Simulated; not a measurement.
# Trial structures of PtS₂

PtS₂ was placed in 8 structures, taken from a database of computed structures, borrowed from other compounds or built from prototypes, and relaxed with PBEsol and then r2SCAN+rVV10 in a plane-wave code, symmetry kept. Energies are static, from a final single point; gaps are the least over its mesh and special points. Computed values for non-magnetic cells; some structures come from databases, others from prototypes and may be hypothetical.

```
                        start   ends in  volume (Å³/atom)  energy, r2SCAN+rVV10 (meV/atom)  gap, r2SCAN+rVV10 (eV)        shaken (PBEsol)
                      anatase  I4_1/amd             21.15                              465                   metal           falls 83 meV
           TiO2 type (No. 15)      C2/c             19.00                              378                   metal  undecided on its mesh
          SnS2 type (No. 186)    P6_3mc             19.30                                3                    1.10      returns (6 atoms)
           SiS2 type (No. 72)      Ibam             20.34                              270                    0.13      returns (6 atoms)
                 2H-MoS2 type  P6_3/mmc             18.31                              618                   metal          falls 359 meV
          MgH2 type (No. 136)  P4_2/mnm             18.38                              342                   metal          falls 111 meV
          MoS2 type (No. 160)       R3m             17.81                              601                   metal          falls 192 meV
database cell P-3m1 (3 atoms)     P-3m1             18.64                                0                    0.85      returns (6 atoms)
```
Energies count from the lowest cell; the last column tells what a randomly displaced small cell does when relaxed without symmetry, which tests only the distortions that fit it.

The two lowest cells, from database cell P-3m1 (3 atoms) and SnS2 type (No. 186), differ by 3 meV an atom, too little for a functional to decide. Other structures, not tried here, could lie lower.

The falls are PBEsol's, in meV an atom on the shaken cell's own mesh; a cell that falls isn't a minimum, and its place in the table may change once it distorts.

The cells in order of energy (the first three):
- database cell P-3m1 (3 atoms): P-3m1, 18.64 Å³ an atom. Pt has 6 S at 2.39 Å; S has 3 Pt at 2.39 Å.
- SnS2 type (No. 186): P6_3mc, 19.30 Å³ an atom. Pt is surrounded by 6 S at 2.39 Å; S is surrounded by 3 Pt at 2.39 Å.
- SiS2 type (No. 72): Ibam, 20.34 Å³ an atom. Pt is surrounded by 4 S at 2.32 Å; S is surrounded by 1 S at 2.09 Å and 2 Pt at 2.32 Å.

The lowest symmetric cell:
```
CELL_PARAMETERS angstrom
3.55350 0.00000 0.00000
-1.77675 3.07742 0.00000
0.00000 0.00000 5.11430
ATOMIC_POSITIONS crystal
Pt 0.00000 0.00000 0.00000
S 0.66667 0.33333 0.76047
S 0.33333 0.66667 0.23953
```

Spin-orbit coupling is left out, which matters wherever the heavy atoms make up the band edges.

Wall times with 3 to 6 atoms in the input: r2SCAN+rVV10 single point (8 runs), 19 to 83 s each; r2SCAN+rVV10 relaxation (8 runs), 29 s to 3.6 min each; PBEsol relaxation (16 runs), 17 s to 10 min each. They ran on 2 threads of various Arm Neoverse and Intel Xeon processors. Launch command: `dft run input.yaml --threads 2 --pin off --max-ram 2211MiB --backend cpu --events-out ev --progress --plain --runs-dir out`. The times give a sense of scale, and aren't a controlled comparison. The hosts were shared with other jobs. The program was a development build.
